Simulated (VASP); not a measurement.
# PbS: 2 changes to a working input (refit of a machine-learned force field)

PbS, Amm2 (no. 38), 16 atoms in the cell. PBEsol, machine-learned force field (refit); PAW potentials Pb, S (PBE set).

This input works:

INCAR.step1:
```
ML_LMLFF = T            
ML_MODE  = refit        
LWAVE    = F              # write WAVECAR
LCHARG   = F              # write CHGCAR
ML_RCUT1 = 8.0          
ML_NHYP  = 4            
ML_W1    = 0.1          
ML_MRB1  = 12           
ML_MRB2  = 8            
ML_IALGO_LINREG= 4             
```

INCAR.step2:
```
ML_LMLFF = T            
ML_MODE  = run          
LWAVE    = F              # write WAVECAR
LCHARG   = F              # write CHGCAR
IBRION   = 11             # ionic algorithm
ISIF     = 2              # what is computed and relaxed
NSW      = 14             # ionic steps
ISYM     = 0            
ML_IERR  = 1            
ML_OUTPUT_MODE= 1             
```

INCAR.step3:
```
ML_LMLFF = T            
ML_MODE  = run          
LWAVE    = F              # write WAVECAR
LCHARG   = F              # write CHGCAR
IBRION   = 0              # ionic algorithm
NSW      = 300            # ionic steps
POTIM    = 2              # step
TEBEG    = 300          
TEEND    = 300          
ISYM     = 0            
MDALGO   = 3            
LANGEVIN_GAMMA= 10 10        
ISIF     = 2              # what is computed and relaxed
RANDOM_SEED= 143426 0 0   
ML_OUTBLOCK= 10           
NBLOCK   = 300          
ML_IERR  = 50            
```

KPOINTS:
```
k-points
0
Gamma
  1 1 1
```

POSCAR.step1:
```
PbS
1.0
    8.1398560000      0.0000000000      0.0000000000
    0.0000000000      5.6898180000      5.5735990000
    0.0000000000     -5.6898180000      5.5735990000
Pb S
8 8
Direct
    0.0000000000      0.8237310000      0.8237310000
    0.5000000000      0.8237310000      0.8237310000
    0.2500000000      0.1373870000      0.1373870000
    0.7500000000      0.1373870000      0.1373870000
    0.0000000000      0.3391490000      0.6631120000
    0.5000000000      0.3391490000      0.6631120000
    0.0000000000      0.6631120000      0.3391490000
    0.5000000000      0.6631120000      0.3391490000
    0.2500000000      0.6372510000      0.6372510000
    0.7500000000      0.6372510000      0.6372510000
    0.0000000000      0.3108960000      0.3108960000
    0.5000000000      0.3108960000      0.3108960000
    0.2500000000      0.1178520000      0.7748220000
    0.7500000000      0.1178520000      0.7748220000
    0.2500000000      0.7748220000      0.1178520000
    0.7500000000      0.7748220000      0.1178520000
```

POSCAR.step2:
```
PbS
1.0
    7.876352000000      0.000000000000      0.000000000000
    0.000000000000      5.505627000000      5.393170000000
    0.000000000000     -5.505627000000      5.393170000000
Pb S
8 8
Direct
   -0.054507340000      0.838482350000      0.844107340000
    0.455113450000      0.829277260000      0.808325590000
    0.181234660000      0.176841370000      0.074625310000
    0.686310000000      0.091531690000      0.220598380000
   -0.001414970000      0.334634720000      0.678682100000
    0.456448520000      0.278816710000      0.601399240000
    0.033981670000      0.646462280000      0.324483750000
    0.521574980000      0.688940500000      0.347658350000
    0.272324510000      0.567934300000      0.645426890000
    0.776273760000      0.630277780000      0.602616620000
   -0.047624720000      0.276311220000      0.338568050000
    0.443164140000      0.347540660000      0.248804930000
    0.215430200000      0.032939980000      0.645066990000
    0.738235750000      0.135748480000      0.898265850000
    0.274417000000      0.831804900000      0.099358600000
    0.777692640000      0.672600350000      0.106717410000
```

POSCAR.step3:
```
PbS
1.0
   23.629056321344      0.000000000000      0.000000000000
    0.000000000000     16.516880640173     16.179510384899
    0.000000000000    -11.011253760115     10.786340256599
Pb S
144 144
Direct
    0.000000000000      0.274580000000      0.411870000000
    0.000000000000      0.274580000000      0.911870000000
    0.000000000000      0.607910000000      0.411870000000
    0.000000000000      0.607910000000      0.911870000000
    0.000000000000      0.941240000000      0.411870000000
    0.000000000000      0.941240000000      0.911870000000
    0.333330000000      0.274580000000      0.411870000000
    0.333330000000      0.274580000000      0.911870000000
    0.333330000000      0.607910000000      0.411870000000
    0.333330000000      0.607910000000      0.911870000000
    0.333330000000      0.941240000000      0.411870000000
    0.333330000000      0.941240000000      0.911870000000
    0.666670000000      0.274580000000      0.411870000000
    0.666670000000      0.274580000000      0.911870000000
    0.666670000000      0.607910000000      0.411870000000
    0.666670000000      0.607910000000      0.911870000000
    0.666670000000      0.941240000000      0.411870000000
    0.666670000000      0.941240000000      0.911870000000
    0.166670000000      0.274580000000      0.411870000000
    0.166670000000      0.274580000000      0.911870000000
    0.166670000000      0.607910000000      0.411870000000
    0.166670000000      0.607910000000      0.911870000000
    0.166670000000      0.941240000000      0.411870000000
    0.166670000000      0.941240000000      0.911870000000
    0.500000000000      0.274580000000      0.411870000000
    0.500000000000      0.274580000000      0.911870000000
    0.500000000000      0.607910000000      0.411870000000
    0.500000000000      0.607910000000      0.911870000000
    0.500000000000      0.941240000000      0.411870000000
    0.500000000000      0.941240000000      0.911870000000
    0.833330000000      0.274580000000      0.411870000000
    0.833330000000      0.274580000000      0.911870000000
    0.833330000000      0.607910000000      0.411870000000
    0.833330000000      0.607910000000      0.911870000000
    0.833330000000      0.941240000000      0.411870000000
    0.833330000000      0.941240000000      0.911870000000
    0.083330000000      0.045800000000      0.068690000000
    0.083330000000      0.045800000000      0.568690000000
    0.083330000000      0.379130000000      0.068690000000
    0.083330000000      0.379130000000      0.568690000000
    0.083330000000      0.712460000000      0.068690000000
    0.083330000000      0.712460000000      0.568690000000
    0.416670000000      0.045800000000      0.068690000000
    0.416670000000      0.045800000000      0.568690000000
    0.416670000000      0.379130000000      0.068690000000
    0.416670000000      0.379130000000      0.568690000000
    0.416670000000      0.712460000000      0.068690000000
    0.416670000000      0.712460000000      0.568690000000
    0.750000000000      0.045800000000      0.068690000000
    0.750000000000      0.045800000000      0.568690000000
    0.750000000000      0.379130000000      0.068690000000
    0.750000000000      0.379130000000      0.568690000000
    0.750000000000      0.712460000000      0.068690000000
    0.750000000000      0.712460000000      0.568690000000
    0.250000000000      0.045800000000      0.068690000000
    0.250000000000      0.045800000000      0.568690000000
    0.250000000000      0.379130000000      0.068690000000
    0.250000000000      0.379130000000      0.568690000000
    0.250000000000      0.712460000000      0.068690000000
    0.250000000000      0.712460000000      0.568690000000
    0.583330000000      0.045800000000      0.068690000000
[... 180 lines left out ...]
    0.583330000000      0.039280000000      0.887410000000
    0.583330000000      0.372620000000      0.387410000000
    0.583330000000      0.372620000000      0.887410000000
    0.583330000000      0.705950000000      0.387410000000
    0.583330000000      0.705950000000      0.887410000000
    0.916670000000      0.039280000000      0.387410000000
    0.916670000000      0.039280000000      0.887410000000
    0.916670000000      0.372620000000      0.387410000000
    0.916670000000      0.372620000000      0.887410000000
    0.916670000000      0.705950000000      0.387410000000
    0.916670000000      0.705950000000      0.887410000000
    0.083330000000      0.258270000000      0.058930000000
    0.083330000000      0.258270000000      0.558930000000
    0.083330000000      0.591610000000      0.058930000000
    0.083330000000      0.591610000000      0.558930000000
    0.083330000000      0.924940000000      0.058930000000
    0.083330000000      0.924940000000      0.558930000000
    0.416670000000      0.258270000000      0.058930000000
    0.416670000000      0.258270000000      0.558930000000
    0.416670000000      0.591610000000      0.058930000000
    0.416670000000      0.591610000000      0.558930000000
    0.416670000000      0.924940000000      0.058930000000
    0.416670000000      0.924940000000      0.558930000000
    0.750000000000      0.258270000000      0.058930000000
    0.750000000000      0.258270000000      0.558930000000
    0.750000000000      0.591610000000      0.058930000000
    0.750000000000      0.591610000000      0.558930000000
    0.750000000000      0.924940000000      0.058930000000
    0.750000000000      0.924940000000      0.558930000000
    0.250000000000      0.258270000000      0.058930000000
    0.250000000000      0.258270000000      0.558930000000
    0.250000000000      0.591610000000      0.058930000000
    0.250000000000      0.591610000000      0.558930000000
    0.250000000000      0.924940000000      0.058930000000
    0.250000000000      0.924940000000      0.558930000000
    0.583330000000      0.258270000000      0.058930000000
    0.583330000000      0.258270000000      0.558930000000
    0.583330000000      0.591610000000      0.058930000000
    0.583330000000      0.591610000000      0.558930000000
    0.583330000000      0.924940000000      0.058930000000
    0.583330000000      0.924940000000      0.558930000000
    0.916670000000      0.258270000000      0.058930000000
    0.916670000000      0.258270000000      0.558930000000
    0.916670000000      0.591610000000      0.058930000000
    0.916670000000      0.591610000000      0.558930000000
    0.916670000000      0.924940000000      0.058930000000
    0.916670000000      0.924940000000      0.558930000000
```

1 further input file isn't shown.

Commands (each step's output is kept before the next begins):
```
cat potpaw_PBE.64/Pb/POTCAR potpaw_PBE.64/S/POTCAR > POTCAR
cp ../ML_AB.train ML_AB
cp INCAR.step1 INCAR
cp POSCAR.step1 POSCAR
mpirun -np 4 vasp_gam > vasp.out
cp ML_FFN ML_FF
# POSCAR.test: 13 further structures after the one in POSCAR, taken evenly from XDATCAR of a force-field run
cp INCAR.step2 INCAR
cp POSCAR.step2 POSCAR
mpirun -np 4 vasp_gam < POSCAR.test > vasp.out
cp INCAR.step3 INCAR
cp POSCAR.step3 POSCAR
mpirun -np 4 vasp_gam > vasp.out
```

Change A:

```
+ ML_MCONF = 5
```

Change B:

```
- ML_MODE = refit
+ ML_MODE = fit
```

How does each of the changed runs end?

## Answer

- A: VASP stops with «ML_MCONF is smaller than the number of structures in the ML_AB file (386), please increase ML_MCONF». Room for too few structures.
- B: VASP stops with «ERROR: Option for ML_MODE not recognized. Please specify a valid option». Unknown word for ML_MODE.
